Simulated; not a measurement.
# WN2 (P-6m2) in the unnamed code: a series of runs

One crystal, WN2, is run at these levels: HSE06, PBE0; tasks: band structure.

Everything below comes from runs of the unnamed code. Logs are shortened: lines on timing, memory, paths and dates and some standing lists are left out, and cuts for length are marked.

## 1. The structure

It takes space group P-6m2 (No. 187, hexagonal). The conventional cell has a = 2.916 Å, b = 2.916 Å, c = 3.901 Å, α = 90.00°, β = 90.00°, γ = 120.00°. Around W (site symmetry -6m2) lie 6 N at 2.09 Å. Around N (site symmetry 3m) lie 1 N at 1.42 Å.

The cell comes from a database or a generator and needn't be the stable form of this composition.

## 2. Band structure, HSE06

input reads:

```
crystal:
  lattice:
    - [2.9164117219, 0.0, 0.0]
    - [-1.4582058609, 2.525686639, 0.0]
    - [0.0, 0.0, 3.90110873]
  atoms:
    - { symbol: W, position: [0.6666666667, 0.3333333333, 0.5] }
    - { symbol: "N", position: [0.0, 0.0, 0.18175096] }
    - { symbol: "N", position: [0.0, 0.0, 0.81824904] }
hamiltonian:
  xc: hse06
  pseudopotentials: { kind: paw }
kpoints:
  mp_grid: { grid: [8, 8, 6] }
  band_path:
    path:
      - [[0.0, 0.0, 0.0], [0.5, 0.0, 0.0], [0.3333333333, 0.3333333333, 0.0], [0.0, 0.0, 0.0], [0.0, 0.0, 0.5], [0.5, 0.0, 0.5], [0.3333333333, 0.3333333333, 0.5], [0.0, 0.0, 0.5]]
      - [[0.5, 0.0, 0.5], [0.5, 0.0, 0.0]]
      - [[0.3333333333, 0.3333333333, 0.0], [0.3333333333, 0.3333333333, 0.5]]
    npoints: 4
scf:
  occupations: { method: fermi_dirac, width: 0.05 }
  n_extra_bands: 7
output:
  forces: true
  stress: true
  eigenvalues: true
  fatbands: false
  write_density: true
  write_potential: true
  elf: true
  volumetric_format: npy
```

Potentials or basis: unnamed-code PAW.

Standard output:

```text
Warning: output.stress: scf.convergence.dr2_threshold = 1e-7 eV (the SCF's general default) is looser than the 3e-10 eV advised for a printed stress (1e-10 eV for each atom of the cell: 3). What an SCF threshold leaves in a stress goes as its square root, and in the free energy as the threshold itself, and one threshold admits the most on a small cell: of the crystals measured, under no hybrid functional and no lock of the moments, on runs that ended without the residual-converged pass, on stresses that held no estimate of that error, the worst erred by over 100 MPa in a component at 1e-7 eV an atom and by under 5 at 1e-10. Set scf.convergence.dr2_threshold to 3e-10 eV or tighter. The threshold is an SCF's pass mark: one that does not reach it within its budget of iterations ends unconverged, or closes short of it on a stop that the run arms, and scf.convergence.dr2_threshold's page says what that costs each kind of run
Warning: output.stress: scf.exx.energy_threshold = 1e-6 eV is looser than the 3e-8 eV advised for a stress under a hybrid functional (1e-8 eV for each atom of the cell: 3). Every SCF of the exchange loop can meet its threshold on dr2 while the loop round them stops early: no threshold on dr2 bounds what that leaves in the stress. Set scf.exx.energy_threshold to 3e-8 eV or tighter. The threshold is the loop's pass mark: a loop that does not reach it within its budget of cycles ends unconverged, and scf.exx.energy_threshold's page has the law
scf.n_extra_bands = 7 over 12 filled bands (N_el = 24.0): the run solves 19 bands
GPUs: using 1 of 1 available (devices: 1).
Engine: dft, x86_64-unknown-linux-gnu
Pseudopotentials: kind: paw
Pseudopotential: W, paw, valence charge 14, recommended cutoff 420 eV (normal), W.paw
Pseudopotential: N, paw, valence charge 5, recommended cutoff 420 eV (normal), N.paw
Functional definition: HSE06
  parameter a = 0.25
  parameter omega = 0.11/bohr
  exchange = pbe_x - a*pbe_x_sr(omega) + a*exact_x_sr(omega)
  correlation = pbe_c
device memory: the entry about to start is reckoned to put 0.8 GiB on a device that reports 60.5 GiB free (of which the cap on the GPU budget leaves the run 18.0 GiB)
GPU FFT provider: cuFFT
GPU libraries: cuBLAS 13.8.2, cuFFT 12.4.0, cuSOLVER 12.3.4
Crystal: 3 atoms, lattice volume = 28.735 Å³
Basis set: ecut = 420 eV, 565 PW (Γ), exchange–correlation on 40×40×54 points (8 copies of the dense FFT grid, shifted against one another)
Bands: 19, of which v1, the nominal top of the filled ones, is band 12 counted from 1 (11 counted from 0)
Symmetry: 12 space group operations
Space group: P-6m2 (ITA 187), of the structure as read, at distance tolerance 3.1e-5 Å
k-points: 40 of 384 (time reversal used)
Non-local potential: W, projectors of the file, l = 0: 3, l = 1: 2, l = 2: 2, l = 3: 1
Non-local potential: N, projectors of the file, l = 0: 2, l = 1: 2, l = 2: 1
PAW form: soft (Blöchl's): semilocal exchange-correlation on the pseudo side does not see the compensation charge
PAW frozen core: W, regenerated for the run's functional, and the local potential with it (the file was generated under x = pbe(κ = 0.804, μ = 0.2195149727645171), c = pbe(β = 0.06672455060314922))
PAW frozen core: N, regenerated for the run's functional, and the local potential with it (the file was generated under x = pbe(κ = 0.804, μ = 0.2195149727645171), c = pbe(β = 0.06672455060314922))
PAW one-centre angular grid: W, 590 points (default); XC on 64 Gauss nodes
PAW one-centre angular grid: N, 110 points (default); XC on 64 Gauss nodes
Initial density: superposition of atomic densities (neutral atoms: chi_scale 0, normalization atom), corrected by the library's trained network
Initial wavefunctions: pseudopotential atomic-orbital guess
GPU buffer pool allocated for 10800 grid points (all kernels)
GPU transforms: local potential and band sums: pruned to the plane-wave sphere, on 20×20×27
Functional: x = pbe(κ = 0.804, μ = 0.2195149727645171), c = pbe(β = 0.06672455060314922), warm-up for x = pbe(κ = 0.804, μ = 0.2195149727645171) + 0.25 (exact − pbe) at short range (hse, ω = 0.20786987370883472 Å⁻¹), c = pbe(β = 0.06672455060314922); HSE06 as pw.x's `hse` composes it (authors' and Libxc's form: `xc: wpbeh`)
SCF iter   1: F=—  HF=-11153.610855 eV  |F-HF|=—  |Δ(HF+E_count)|=         —  Δρ=1.13e-2  dr2=1.79e-2  ethr=1.77e-3  ⟨swp⟩=7.5  Hψ=3199  notcnv=0
preconditioner: auto → none  [insulator: Δε(μ)=1.372 eV  Ē_g=14.436 eV  σ=0.050 eV  W_gap=1.00  n_scr=8 (ndim 8)  ℏωp=27.7 eV  f_vac=0.001  D(μ)=0.00/eV (n_scr^D=0)]
SCF iter   2: F=—  HF=-11153.609413 eV  |F-HF|=—  |Δ(HF+E_count)|=   1.44e-3  Δρ=5.23e-3  dr2=2.98e-3  ethr=7.47e-5  ⟨swp⟩=3.5  Hψ=1589  notcnv=0  defer=15
iter 3 solved again at ethr=3.09e-7 eV; its pass at ethr=1.24e-5 eV (dr2=7.42e-5 eV) is discarded
SCF iter   3: F=-11153.610051 eV  HF=-11153.610039 eV  |F-HF|=1.17e-5  |Δ(HF+E_count)|=   6.26e-4  Δρ=7.72e-4  dr2=7.16e-5  ethr=3.09e-7  ⟨swp⟩=3.0  Hψ=2693  notcnv=0
SCF 1 stopped early in 3 iterations: F = -11153.610051 eV  dr2 = 7.16e-5
device memory: the entry about to start is reckoned to put 1.4 GiB on a device that reports 60.5 GiB free (of which the cap on the GPU budget leaves the run 18.0 GiB)
GPU FFT provider: cuFFT
GPU libraries: cuBLAS 13.8.2, cuFFT 12.4.0, cuSOLVER 12.3.4
Initial density: handed on by an earlier stage of this run
Initial wavefunctions: those handed on with the density
GPU buffer pool allocated for 10800 grid points (all kernels)
GPU transforms: local potential and band sums: pruned to the plane-wave sphere, on 20×20×27
Functional: x = pbe(κ = 0.804, μ = 0.2195149727645171) + 0.25 (exact − pbe) at short range (hse, ω = 0.20786987370883472 Å⁻¹), c = pbe(β = 0.06672455060314922); HSE06 as pw.x's `hse` composes it (authors' and Libxc's form: `xc: wpbeh`)
Exchange kernel: α = 0.2500, screened, ω = 0.2079 Å⁻¹, Wigner–Seitz truncation, v(0) = 1046.6283 eV·Å³, q-mesh 8×8×6, nearest image of the exchange supercell L = 23.33 Å, pair-density grid 15×15×20, without the augmentation charges, whose exchange is taken in its separable form by FFT convolution over the k-point mesh (sized by the pseudopotential files, 18×18×27 at the most), smooth part of the exact exchange by density-matrix convolution in up to 3.52 GiB of GPU memory as planned if the GPU has room (build and FFT work areas not counted)
Frozen-core exchange: fock
SCF iter   1: F=—  HF=-11154.210889 eV  |F-HF|=—  |Δ(HF+E_count)|=         —  Δρ=1.16e-2  dr2=3.81e-2  ethr=2.98e-6  ⟨swp⟩=6.0  Hψ=3444  notcnv=0
preconditioner: auto → none  [insulator: Δε(μ)=1.934 eV  Ē_g=16.480 eV  σ=0.050 eV  W_gap=1.00  n_scr=8 (ndim 8)  ℏωp=27.7 eV  f_vac=0.001  D(μ)=0.00/eV (n_scr^D=0)]
SCF iter   2: F=—  HF=-11154.199538 eV  |F-HF|=—  |Δ(HF+E_count)|=   1.14e-2  Δρ=7.19e-3  dr2=1.63e-2  ethr=2.98e-6  ⟨swp⟩=4.2  Hψ=2769  notcnv=0
SCF iter   3: F=—  HF=-11154.196857 eV  |F-HF|=—  |Δ(HF+E_count)|=   2.68e-3  Δρ=2.76e-3  dr2=3.53e-3  ethr=2.98e-6  ⟨swp⟩=4.0  Hψ=2362  notcnv=0
SCF iter   4: F=—  HF=-11154.203777 eV  |F-HF|=—  |Δ(HF+E_count)|=   6.92e-3  Δρ=2.43e-3  dr2=1.88e-3  ethr=2.98e-6  ⟨swp⟩=4.2  Hψ=1938  notcnv=0  defer=1
SCF iter   5: F=—  HF=-11154.203340 eV  |F-HF|=—  |Δ(HF+E_count)|=   4.37e-4  Δρ=1.12e-3  dr2=3.90e-4  ethr=2.98e-6  ⟨swp⟩=2.7  Hψ=1270  notcnv=0
SCF iter   6: F=—  HF=-11154.203247 eV  |F-HF|=—  |Δ(HF+E_count)|=   9.31e-5  Δρ=2.47e-4  dr2=3.43e-5  ethr=1.38e-6  ⟨swp⟩=2.4  Hψ=1263  notcnv=0
SCF iter   7: F=—  HF=-11154.203400 eV  |F-HF|=—  |Δ(HF+E_count)|=   1.53e-4  Δρ=3.49e-4  dr2=3.89e-5  ethr=6.08e-8  ⟨swp⟩=4.0  Hψ=2223  notcnv=0
SCF iter   8: F=-11154.203390 eV  HF=-11154.203391 eV  |F-HF|=4.99e-7  |Δ(HF+E_count)|=   9.53e-6  Δρ=3.99e-5  dr2=1.41e-6  ethr=6.08e-8  ⟨swp⟩=3.0  Hψ=1419  notcnv=0
SCF 2 stopped early in 8 iterations: F = -11154.203390 eV  dr2 = 1.41e-6
  Residual-converged pass: ⟨swp⟩=4.0  Hψ=1900  notcnv=0  max |occ|·‖R‖ = 6.7e-6 eV (tolerance 6.7e-6 eV)  dr2=1.39e-6  dr2_onsite=1.17e-8  max |Δocc| = 6.5e-15
hybrid outer 1: dexx = +8.020e-3 eV, tail = 1.81e-5 eV
GPU FFT provider: cuFFT
GPU libraries: cuBLAS 13.8.2, cuFFT 12.4.0, cuSOLVER 12.3.4
GPU buffer pool allocated for 10800 grid points (all kernels)
GPU transforms: local potential and band sums: pruned to the plane-wave sphere, on 20×20×27
Exchange kernel: α = 0.2500, screened, ω = 0.2079 Å⁻¹, Wigner–Seitz truncation, v(0) = 1046.6283 eV·Å³, q-mesh 8×8×6, nearest image of the exchange supercell L = 23.33 Å, pair-density grid 15×15×20, without the augmentation charges, whose exchange is taken in its separable form by FFT convolution over the k-point mesh (sized by the pseudopotential files, 18×18×27 at the most), smooth part of the exact exchange by density-matrix convolution in up to 3.52 GiB of GPU memory as planned if the GPU has room (build and FFT work areas not counted)
Frozen-core exchange: fock
SCF iter   1: F=—  HF=-11154.203388 eV  |F-HF|=—  |Δ(HF+E_count)|=         —  Δρ=9.66e-5  dr2=2.36e-6  ethr=3.77e-7  ⟨swp⟩=4.3  Hψ=1903  notcnv=0
preconditioner: auto → none  [insulator: Δε(μ)=1.962 eV  Ē_g=16.447 eV  σ=0.050 eV  W_gap=1.00  n_scr=8 (ndim 8)  ℏωp=27.7 eV  f_vac=0.002  D(μ)=0.00/eV (n_scr^D=0)]
SCF iter   2: F=—  HF=-11154.203388 eV  |F-HF|=—  |Δ(HF+E_count)|=   5.12e-7  Δρ=2.70e-5  dr2=1.07e-7  ethr=8.03e-9  ⟨swp⟩=3.0  Hψ=1381  notcnv=0
SCF iter   3: F=—  HF=-11154.203388 eV  |F-HF|=—  |Δ(HF+E_count)|=   2.55e-7  Δρ=6.64e-6  dr2=1.07e-8  ethr=2.24e-10  ⟨swp⟩=4.0  Hψ=1791  notcnv=0  defer=8
SCF iter   4: F=-11154.203388 eV  HF=-11154.203388 eV  |F-HF|=2.47e-10  |Δ(HF+E_count)|=   2.38e-9  Δρ=1.76e-6  dr2=4.47e-10  ethr=3.80e-11  ⟨swp⟩=4.0  Hψ=1826  notcnv=0  defer=9
SCF 3 converged in 4 iterations: F = -11154.203388 eV  dr2 = 4.47e-10
  Residual-converged pass: ⟨swp⟩=3.4  Hψ=1687  notcnv=0  max |occ|·‖R‖ = 5.2e-7 eV (tolerance 5.4e-7 eV)  dr2=4.42e-10  dr2_onsite=4.92e-11  max |Δocc| = 3.0e-20
hybrid outer 2: dexx = +3.933e-7 eV, tail = 7.44e-9 eV, Δε = 1.88e-3 eV (about 3.93e-5 eV left of the loop's levels), ΔF = 1.53e-3 eV/Å (tail 3.81e-4)
device memory: the entry about to start is reckoned to put 0.3 GiB on a device that reports 47.8 GiB free (of which the cap on the GPU budget leaves the run 18.0 GiB)
NSCF: frozen V_eff on 39 k-points, pencils in batches of 32, up to order 84
hybrid SCF converged: 2 outer / 12 inner (+3 warm-up), last move |dexx| = 3.93e-7 eV, tail = 7.44e-9 eV
Stability not checked: this state was not tested for a lower state beside it, because the functional holds exact exchange (a hybrid, or Hartree-Fock), whose exchange loop this test does not read (fock_operator; see scf.lower_state_search)
Free energy (F): -11154.203388 eV
Frozen-core exchange: fock
Harris-Foulkes:  -11154.203388 eV  (|F-HF|=2.47e-10)
Internal energy: -11154.203388 eV  (E = F + TS)
E sigma→0 (E₀):  -11154.203388 eV
Fermi energy:    18.029956 eV
--- Per-component energies (eV) ---
  E_band       = -133.958958
  E_kinetic    = 713.819865
  E_local      = -1054.009693  (includes V_loc(G=0)·N_el)
  E_nonlocal   = 89.010589
  E_hartree    = 358.118406
  E_xc         = -309.146800
  E_vxc        = -311.441929  (∫ρ·V_xc dr)
  E_exx        = -67.518309  (= α·E_x^exact, valence–valence)
  E_paw        = -8826.772758  (= ΣΔE_a)
  E_vpaw       = -152.537892  (= ΣTr[D̂ρ^β])
  E_aug_tail   = 0.000147  (compensation charges beyond the density's cutoff)
  E_ewald      = -2054.737703
  E_core_change = -2.967132  (= ΣΔE_core)
  E_smearing   = -0.000000  (= −TS)
  E_closure    = -0.000000  (closes the sum)
  Σ components = -11154.203388   (vs F -11154.203388, Δ=0.00e0)
--- Forces (eV/Å), atoms counted from 1 ---
  atom   1  W     -0.00000000    -0.00000000     0.00000000
  atom   2  N      0.00000000    -0.00000000    -0.01533945
  atom   3  N      0.00000000    -0.00000000     0.01533945
  max |Σ_I F_I| component: 3.33e-16 eV/Å
--- Stress (GPa, compression-positive) ---
       -7.072309       0.000000       0.000000
        0.000000      -7.072309       0.000000
        0.000000       0.000000     -10.871478
  P = ⅓ Tr σ = -8.3387 GPa (-83.387 kbar)
--- Band table (eV; the first three rows and the last of 40) ---
  k-point 0: bands = ["-61.2885", "-24.1367", "-23.8543", "-23.8543", "-5.5878", "3.7938", "4.9769", "10.4032", "10.4032", "14.9239", "14.9239", "16.0178", "19.3435", "19.3435", "21.6444", "22.5768", "22.5768", "27.5198", "32.9290"]
  k-point 1: bands = ["-61.2884", "-24.1481", "-23.8541", "-23.8541", "-5.3584", "2.0863", "6.9111", "10.5741", "10.5741", "14.3024", "14.3024", "15.7434", "19.9113", "19.9113", "21.7780", "22.5122", "22.5122", "26.8867", "30.1952"]
  k-point 2: bands = ["-61.2882", "-24.1709", "-23.8537", "-23.8537", "-4.7949", "0.3460", "9.3484", "11.0659", "11.0659", "13.1564", "13.1564", "14.7093", "20.5813", "20.5813", "22.3965", "22.6735", "22.6735", "25.6917", "28.0320"]
  k-point 39: bands = ["-61.2118", "-24.6598", "-24.3808", "-23.9487", "-4.0660", "2.0895", "7.5572", "9.1531", "10.4250", "12.1857", "13.8556", "17.0493", "19.3578", "20.4760", "22.7608", "23.8674", "27.2882", "29.4911", "30.7577"]
```

It took 60 s on 1 × NVIDIA H100 80GB HBM3 with 2 threads of AMD EPYC 7R13 (Zen 3), shared host; peak memory 2.6 GiB.

What came out:

- Free energy: -11154.2034 eV
- Pressure: -8.3 GPa
- Largest force: 0.015 eV/Å
- Band gap along the path: 1.65 eV, indirect (least direct gap 2.21 eV)

Forces in eV/Å, atoms in the order of the input:
```
W    0.000  0.000  0.000
N    0.000  0.000 -0.015
N    0.000  0.000  0.015
```

Stress tensor (GPa, compression positive):
```
 -7.07   0.00   0.00
  0.00  -7.07   0.00
  0.00   0.00 -10.87
```

Levels at the corners of the path, in eV from the valence-band top:
```tsv
point	band 8	band 9	band 10	band 11	band 12	band 13	band 14	band 15	band 16	band 17
Γ	-6.94	-6.94	-2.41	-2.41	-1.32	2.00	2.00	4.31	5.24	5.24
M	-9.54	-5.72	-4.49	-3.67	-2.54	3.87	4.20	6.45	8.62	9.91
K	-9.06	-7.95	-6.74	-1.49	-1.16	1.65	5.72	5.78	9.35	11.68
Γ	-6.94	-6.94	-2.41	-2.41	-1.32	2.00	2.00	4.31	5.24	5.24
A	-5.74	-5.74	-4.98	-4.98	-3.75	3.37	3.37	5.60	5.60	5.90
L	-7.48	-7.22	-6.30	-2.26	-1.44	4.59	4.69	5.14	5.73	6.44
H	-8.18	-6.96	-4.45	-4.21	0.00	2.21	2.35	5.40	6.76	10.47
A	-5.74	-5.74	-4.98	-4.98	-3.75	3.37	3.37	5.60	5.60	5.90
L	-7.48	-7.22	-6.30	-2.26	-1.44	4.59	4.69	5.14	5.73	6.44
M	-9.54	-5.72	-4.49	-3.67	-2.54	3.87	4.20	6.45	8.62	9.91
K	-9.06	-7.95	-6.74	-1.49	-1.16	1.65	5.72	5.78	9.35	11.68
H	-8.18	-6.96	-4.45	-4.21	0.00	2.21	2.35	5.40	6.76	10.47
```

Caveat: the pressure holds a Pulay correction of +0.6 GPa for the finite cutoff; spin-orbit coupling is left out, which moves the levels of the heavy elements; the PAW data sets come from PBE, with cores solved anew for the run's functional, which leaves a small shift of forces and pressure; the thresholds are loose for stress.

## 3. Band structure, PBE0

input, as its differences from that of step 2:

```diff
@@ -10,3 +10,3 @@
 hamiltonian:
-  xc: hse06
+  xc: pbe0
   pseudopotentials: { kind: paw }
@@ -28,5 +28 @@
   fatbands: false
-  write_density: true
-  write_potential: true
-  elf: true
-  volumetric_format: npy
```

Potentials or basis: unnamed-code PAW.

Wall time 59 s (1 × NVIDIA H100 80GB HBM3 with 2 threads of AMD EPYC 7R13 (Zen 3), shared host); peak memory 2.6 GiB.

Results (log left out):

* Free energy: -11151.8439 eV
* Pressure: -8.2 GPa
* Largest force: 0.017 eV/Å
* Band gap along the path: 2.23 eV, indirect (least direct gap 2.78 eV)

Forces on the atoms (eV/Å):
```
W    0.000  0.000  0.000
N    0.000  0.000 -0.017
N    0.000  0.000  0.017
```

Stress tensor (GPa, compression positive):
```
 -6.92   0.00   0.00
  0.00  -6.92   0.00
  0.00   0.00 -10.68
```

Levels at the corners of the path, in eV from the valence-band top:
| point | band 9 | band 10 | band 11 | band 12 | band 13 | band 14 | band 15 | band 16 |
| --- | --- | --- | --- | --- | --- | --- | --- | --- |
| Γ | -7.06 | -2.49 | -2.49 | -1.39 | 2.63 | 2.63 | 4.94 | 5.90 |
| M | -5.85 | -4.61 | -3.79 | -2.64 | 4.53 | 4.86 | 7.13 | 9.31 |
| K | -8.09 | -6.89 | -1.54 | -1.27 | 2.23 | 6.39 | 6.45 | 10.04 |
| Γ | -7.06 | -2.49 | -2.49 | -1.39 | 2.63 | 2.63 | 4.94 | 5.90 |
| A | -5.85 | -5.10 | -5.10 | -3.89 | 4.03 | 4.03 | 6.28 | 6.28 |
| L | -7.35 | -6.44 | -2.37 | -1.53 | 5.26 | 5.35 | 5.80 | 6.40 |
| H | -7.09 | -4.58 | -4.32 | 0.00 | 2.78 | 2.99 | 6.06 | 7.44 |
| A | -5.85 | -5.10 | -5.10 | -3.89 | 4.03 | 4.03 | 6.28 | 6.28 |
| L | -7.35 | -6.44 | -2.37 | -1.53 | 5.26 | 5.35 | 5.80 | 6.40 |
| M | -5.85 | -4.61 | -3.79 | -2.64 | 4.53 | 4.86 | 7.13 | 9.31 |
| K | -8.09 | -6.89 | -1.54 | -1.27 | 2.23 | 6.39 | 6.45 | 10.04 |
| H | -7.09 | -4.58 | -4.32 | 0.00 | 2.78 | 2.99 | 6.06 | 7.44 |

Caveat: the pressure holds a Pulay correction of +0.6 GPa for the finite cutoff; spin-orbit coupling is left out, which moves the levels of the heavy elements; the PAW data sets come from PBE, with cores solved anew for the run's functional, which leaves a small shift of forces and pressure; the thresholds are loose for stress.
